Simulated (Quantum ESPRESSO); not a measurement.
The system is YbAs.

```
Yb As
1.0
     0.00000    2.84900    2.84900
     2.84900    0.00000    2.84900
     2.84900    2.84900    0.00000
Yb As
1 1
Direct
  0.00000 0.00000 0.00000
  0.50000 0.50000 0.50000
```

Base run:

| Item | Value |
| --- | --- |
| Program | Quantum ESPRESSO 7.5 |
| Functional | PBE |
| Potentials or basis | SSSP 1.3 efficiency PBE |
| Cutoff | 748 eV |
| Density cutoff | 5987 eV |
| k mesh | 8 × 8 × 8 |
| Occupations | fermi-dirac, width 0.05 eV |
| Spin | collinear spin, ferromagnetic start |
| Starting moments | [1.0, 0.0] μB |

Its results: band gap on the k mesh none (metal or under the smearing width); pressure 3.3 GPa; net moment 0.00 μB per cell.

Question: The run is repeated on the same cell with these changes: potentials or basis from SSSP 1.3 efficiency PBE to JTH 2.0 PBE; cutoff from 748 eV to 680 eV; density cutoff from 5987 eV to 4082 eV; valence electrons from 29 to 39. What comes out?

Answer: Band gap on the k mesh none (metal or under the smearing width); pressure 4.8 GPa; net moment 0.00 μB per cell.

Caveats: spin-orbit coupling is left out, which moves the levels of the heavy elements; without U or exact exchange the f levels are misplaced, which can close gaps and shift moments and volumes; some levels on the path didn't converge (some runs).

Of two timed runs behind this (PBE band structure; inputs of 2 atoms), the shorter took 4 min of wall time and the longer 5.1 min, on one thread of Intel Xeon Platinum 8581C (Emerald Rapids). The hosts were shared with other jobs.
